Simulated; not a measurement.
**VSe₂: course of a relaxation**

Method: DFT PBE, scalar-relativistic, plane waves, PAW. Settings: 420 eV cutoff, 12×12×4 k-mesh, Gaussian smearing of 0.10 eV, collinear spin.

What was changed in MoSe2: Mo → V on all its sites, cell and atoms relaxed.

Command:

```bash
dft run input.yaml --threads 1 --pin off --max-ram 2560MiB --backend cpu --events-out ev --progress --plain --runs-dir out
```

Input:

```yaml
crystal:
  lattice:
    - [3.344101207, 0.0, 0.0]
    - [-1.6720506035, 2.8960765981, 0.0]
    - [0.0, 0.0, 14.5979255269]
  atoms:
    - { symbol: V, position: [0.6666666667, 0.3333333333, 0.75], spin: 1.01 }
    - { symbol: V, position: [0.3333333333, 0.6666666667, 0.25], spin: 1.01 }
    - { symbol: Se, position: [0.3333333333, 0.6666666667, 0.8593197771] }
    - { symbol: Se, position: [0.6666666667, 0.3333333333, 0.3593197771] }
    - { symbol: Se, position: [0.3333333333, 0.6666666667, 0.6406802229] }
    - { symbol: Se, position: [0.6666666667, 0.3333333333, 0.1406802229] }
basis:
  ecutwfc: 420
kpoints:
  mp_grid: { grid: [12, 12, 4] }
hamiltonian:
  xc: pbe
scf:
  occupations: { method: gaussian, width: 0.1 }
output:
  forces: true
  stress: true
  eigenvalues: true
  populations: true
magnetization:
  spin_polarized: true
relax:
  adjacent_minimum: "off"
  f_tol: 0.01
  max_steps: 60
  cell: { stress_tol: 0.1 }
```

F is the free energy. Steps run on the plane waves of an earlier cell, but the last one, and at times one on the way, on a freshly chosen basis, so a repeated geometry can differ a little in energy.

Steps:

```csv
step,F − F(1) (eV),largest force component (eV/Å),V (Å³/atom),P (GPa)
1,0.0000,0.015,23.563,-0.07
2,0.0005,0.048,23.402,0.01
3,-0.0003,0.000,23.487,-0.01
4,-0.0003,0.001,23.468,0.00
5,-0.0006,0.000,23.257,0.01
6,-0.0003,0.000,23.257,0.01
```

Relaxed structure:

```xyz
6
Lattice="3.3401 0.0000 0.0000 -1.6700 2.8926 0.0000 0.0000 0.0000 14.4429" Properties=species:S:1:pos:R:3 pbc="T T T"
V     1.6700    0.9642   10.8321
V     0.0000    1.9284    3.6107
Se    0.0000    1.9284   12.4299
Se    1.6700    0.9642    5.2085
Se    0.0000    1.9284    9.2344
Se    1.6700    0.9642    2.0129
```

The structure is hexagonal, space group P6_3/mmc (No. 194). Conventional cell: a = 3.340 Å, b = 3.340 Å, c = 14.443 Å, α = 90.00°, β = 90.00°, γ = 120.00°. V (site symmetry -6m2) has 6 Se at 2.50 Å as nearest neighbours. Around Se (site symmetry 3m) lie 3 V at 2.50 Å.

The run converged. It took 3.5 min on 1 thread of Intel(R) Xeon(R) 6975P-C (Granite Rapids), with other jobs on the host, peak memory 0.92 GiB.